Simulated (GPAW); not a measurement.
Runs of GPAW 26.7.0 on MoP. It takes space group P-6m2 (No. 187, hexagonal). The conventional cell has a = 3.223 Å, b = 3.223 Å, c = 3.191 Å, α = 90.00°, β = 90.00°, γ = 120.00°. Mo (site symmetry -6m2) has 6 P at 2.45 Å as nearest neighbours. P (site symmetry -6m2) is surrounded by 6 Mo at 2.45 Å. 

```tsv
task	level	potentials or basis	cell	k mesh	cutoff (eV)	smearing	maxiter	fermi k mesh	data set	optimizer	fmax	other keys	mesh quality	gap on the mesh (eV)	pressure (GPa)	relaxed volume (Å³/atom)
Fermi surface	LDA	the program's PAW data sets (release 1.2.1) made for this functional, other valence, pw	as given	5 × 5 × 4	510	fermi-dirac 0.01 eV	60	8 × 8 × 6	Mo 6	-	-	several, not listed	coarse	none	-3.6	-
electron localisation function	LDA	the program's PAW data sets (release 1.2.1) made for this functional, other valence, pw	as given	5 × 5 × 4	510	fermi-dirac 0.01 eV	150	-	Mo 6	-	-	-	coarse	none	-3.6	-
relaxation of cell and atoms	RPBE+D3(BJ)	the program's PAW data sets (release 1.2.1) made for this functional, pw	relaxed	10 × 10 × 8	600	fermi-dirac 0.05 eV	150	-	-	BFGS	0.02 eV/Å	-	not flagged	none	0.0	(a)
relaxation of cell and atoms	revPBE+D3(BJ)	the program's PAW data sets (release 1.2.1) made for this functional, pw	relaxed	10 × 10 × 8	600	fermi-dirac 0.05 eV	150	-	-	BFGS	0.02 eV/Å	-	not flagged	none	-0.1	13.81
relaxation of cell and atoms	RPBE+D4	the program's PAW data sets (release 1.2.1) made for this functional, pw	relaxed	10 × 10 × 8	600	fermi-dirac 0.05 eV	150	-	-	FIRE	0.02 eV/Å	-	not flagged	none	-0.1	13.96
```

Alike in all rows: no spin polarisation.

Q: Fill in the values left out.

A: (a) 12.48.

Caveats: some runs use coarse meshes; the real-space grid changes only in steps as the cell moves (some runs); pairwise dispersion overbinds metals, which lowers pressure and volume (some runs); the cutoff is short for stress and forces, so pressures can be off by a GPa or more (some runs); the volume moved by -13 % from the deposited cell, more than functionals usually miss (some runs).

A k mesh can miss the band edges, and the runs leave out spin-orbit coupling on Mo.

A gap of «none» marks a metal or a gap under the smearing width.

The runs don't all hold the same shells in valence.

Cost: 5 timed runs behind this needed 6.9 s to 12 min of wall time each (median 1.8 min), on one thread of Arm Neoverse V1. Of these: revPBE+D3(BJ) cell relaxation, 1.8 min; RPBE+D3(BJ) cell relaxation, 2.9 min; RPBE+D4 cell relaxation, 12 min. The times give a sense of scale, and aren't a controlled comparison. The hosts were shared, so the times are rough.
